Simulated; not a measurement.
## TiOs: what changed settings do

The reference input for the program (plane-wave DFT with PAW):

```yaml
crystal:
  lattice:
    - [3.08, 0.0, 0.0]
    - [0.0, 3.08, 0.0]
    - [0.0, 0.0, 3.08]
  atoms:
    - { symbol: Ti, position: [0.5, 0.5, 0.5] }
    - { symbol: Os, position: [0.0, 0.0, 0.0] }
basis:
  ecutwfc: 420
kpoints:
  mp_grid: { grid: [6, 6, 6] }
hamiltonian:
  xc: pbe
scf:
  occupations: { method: gaussian, width: 0.1 }
output:
  forces: true
  stress: true
  eigenvalues: true
```

Command:

```bash
dft run input.yaml --threads 1 --pin off --max-ram 1331MiB --backend cpu --events-out ev --progress --plain --runs-dir out
```

The run converges in 6 SCF iterations on 20 irreducible k-points: pressure 3.58 GPa, no gap.

Settings here are deliberately varied, not converged. Each trial's input is given as a difference from the reference's; energies are extrapolated to zero smearing where there is one, and pressure is positive in compression.

Trial 1 (volume scaled):

```diff
 crystal:
   lattice:
-    - [3.08, 0.0, 0.0]
-    - [0.0, 3.08, 0.0]
-    - [0.0, 0.0, 3.08]
+    - [2.9803009122, 0.0, 0.0]
+    - [0.0, 2.9803009122, 0.0]
+    - [0.0, 0.0, 2.9803009122]
 basis:
-  ecutwfc: 420
+  ecutwfc: "17 Ha"
 kpoints:
-  mp_grid: { grid: [6, 6, 6] }
+  mp_grid: { kspacing: 1.2 }
```

What does the program give?

The run converges in 12 SCF iterations on 4 irreducible k-points: energy 1.75 eV per atom above the reference, pressure 43.53 GPa, no gap.

Trial 2 (volume scaled):

```diff
 crystal:
   lattice:
-    - [3.08, 0.0, 0.0]
-    - [0.0, 3.08, 0.0]
-    - [0.0, 0.0, 3.08]
+    - [2.9835868034, 0.0, 0.0]
+    - [0.0, 2.9835868034, 0.0]
+    - [0.0, 0.0, 2.9835868034]
 basis:
-  ecutwfc: 420
+  ecutwfc: "13 Ha"
```

What does the program give?

The run converges in 6 SCF iterations on 20 irreducible k-points: energy 153 meV per atom above the reference, pressure 34.29 GPa, no gap. It warns that the cutoff lies under the recommended one, 420 eV for these potentials.

Trial 3:

```diff
 basis:
-  ecutwfc: 420
+  ecutwfc: 310
 hamiltonian:
+  dispersion: d3bj
```

What happens?

The run converges in 6 SCF iterations on 20 irreducible k-points: pressure -4.27 GPa, no gap. It warns that the cutoff lies under the recommended one, 420 eV for these potentials.

Trial 4:

```diff
 basis:
+  ecutrho_ratio: 10
 kpoints:
-  mp_grid: { grid: [6, 6, 6] }
+  mp_grid: { grid: [2, 2, 2] }
+  band_path: { path: [[0, 0, 0], [0.5, 0, 0], [0.5, 0.5, 0.5]], npoints: 8 }
 hamiltonian:
-  xc: pbe
+  xc: pbesol
+  hubbard: { sites: [{ site: 4, l: d, u_eff: 3.0 }] }
 scf:
-  occupations: { method: gaussian, width: 0.1 }
+  occupations: { method: tetrahedron }
+  n_extra_bands: 5
+  max_iter: 97
```

What happens?

The program refuses the input:

```text
Error: invalid value for `hamiltonian.hubbard.sites[].site`: index 4 out of range (n_sites = 2)
```

Next try, with these keys changed back:

```diff
 hamiltonian:
-  hubbard: { sites: [{ site: 4, l: d, u_eff: 3.0 }] }
```

The run converges in 8 SCF iterations on 4 irreducible k-points: pressure 8.35 GPa, no gap. It warns that the printed bands weren't solved further after the SCF; that forces and stress under tetrahedra may miss the energy's slope.

Trial 5:

```diff
 kpoints:
-  mp_grid: { grid: [6, 6, 6] }
+  mp_grid: { grid: [7, 2, 3] }
 scf:
-  occupations: { method: gaussian, width: 0.1 }
+  occupations: { method: gaussian, width: 0.039 }
```

What happens?

The run converges in 8 SCF iterations on 16 irreducible k-points: energy 442 meV per atom above the reference, pressure 8.75 GPa, no gap. It warns that the mesh lowers the symmetry.

Trial 6:

```diff
 output:
+  populations: true
```

What happens?

The run converges in 6 SCF iterations on 20 irreducible k-points: the reference's energy to 0.01 meV per atom, pressure 3.58 GPa, no gap.

Trial 7:

```diff
 basis:
-  ecutwfc: 420
+  ecutwfc: "19 Ha"
+  ecutrho_ratio: 10
 kpoints:
-  mp_grid: { grid: [6, 6, 6] }
+  mp_grid: { grid: [2, 2, 2], shift: [0.58, 0.23, 0.51] }
 scf:
-  occupations: { method: gaussian, width: 0.1 }
+  occupations: { method: fermi_dirac, width: "100 K" }
+relax:
+  adjacent_minimum: "off"
+  f_tol: 0.008
+  max_steps: 10
```

How does this run end?

The relaxation ends after 1 step and 6 SCF iterations, 0.00 meV per atom in free energy under its start, at 14.61 Å³/atom: energy 799 meV per atom below the reference, pressure -6.79 GPa, gap on the sampled k-points 2.79 eV (the reference is a metal, so it comes from the sampling or the changed settings). It warns that the SCF threshold is loose for the stress; that the mesh lowers the symmetry.

Trial 8:

```diff
 kpoints:
-  mp_grid: { grid: [6, 6, 6] }
+  mp_grid: { grid: [6, 7, 3] }
```

What happens?

The run converges in 6 SCF iterations on 32 irreducible k-points: energy 40.3 meV per atom below the reference, pressure 3.61 GPa, no gap. It warns that the mesh lowers the symmetry.

Wall-clock times with 2 atoms in the input, where recorded: PBE+D3(BJ) single point, 3.4 s; PBE single point (6 runs), 0.96 to 6.2 s each; PBE relaxation, 5.3 s; PBEsol single point, 6 s. They ran on one thread (processor not recorded). The times give a sense of scale, and aren't a controlled comparison. The program was a development build.
